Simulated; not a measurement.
# Magnetic orders of ZrFe₂

All numbers below come from an electronic-structure code, DFT r2SCAN, scalar-relativistic, plane waves, PAW.

```
Zr Fe
1.0
     0.00000    3.54350    3.54350
     3.54350    0.00000    3.54350
     3.54350    3.54350    0.00000
Zr Fe
2 4
Direct
  0.50000 0.50000 0.50000
  0.75000 0.75000 0.75000
  0.12500 0.12500 0.12500
  0.62500 0.12500 0.12500
  0.12500 0.12500 0.62500
  0.12500 0.62500 0.12500
```

| Item | Value |
| --- | --- |
| plane-wave cutoff | 500 eV |
| Γ-centred k-mesh | 10×10×10 |
| occupation rule | Gaussian smearing, 0.1 eV |
| list of starting moments (μB, in atom order) | 0 0 4 4 4 4 |
| check for lower electronic states after the SCF | off |

All runs keep this geometry, which isn't relaxed for the lowest state (largest force there 0.000 eV/Å, pressure 0.6 GPa) and needn't be a stable compound; relaxing each order would shift the differences by some 80 meV/atom, going by the pressures and a bulk modulus of about 150 GPa. r2SCAN tends to overstate moments in metals, so a weak moment here may be absent in the real material. Site moments are spin moments in atom-centred spheres that scale with the neighbour distance. The states are those that the runs reached from these starts; a lower one can exist. No antiferromagnetic start is among these.

Starts tried: no spin; ferromagnetic. Which state comes out lowest, and what are the moments?

The lowest state is ferromagnetic, reached from the start “ferromagnetic”, with site moments (μB) Zr -0.72 (×2), Fe +2.49 (×4).

```tsv
start	ends	energy above lowest (meV/atom)	site moments (μB)	gap on mesh (eV)	P (GPa)
no spin	non-magnetic	490	none over 0.05	metal	-16.4
ferromagnetic	ferromagnetic	0.00	Zr -0.72 (×2), Fe +2.49 (×4)	metal	0.6
```

Cost: 2 runs of about 2.2 core-minutes in all, on Arm Neoverse V2 (shared hosts).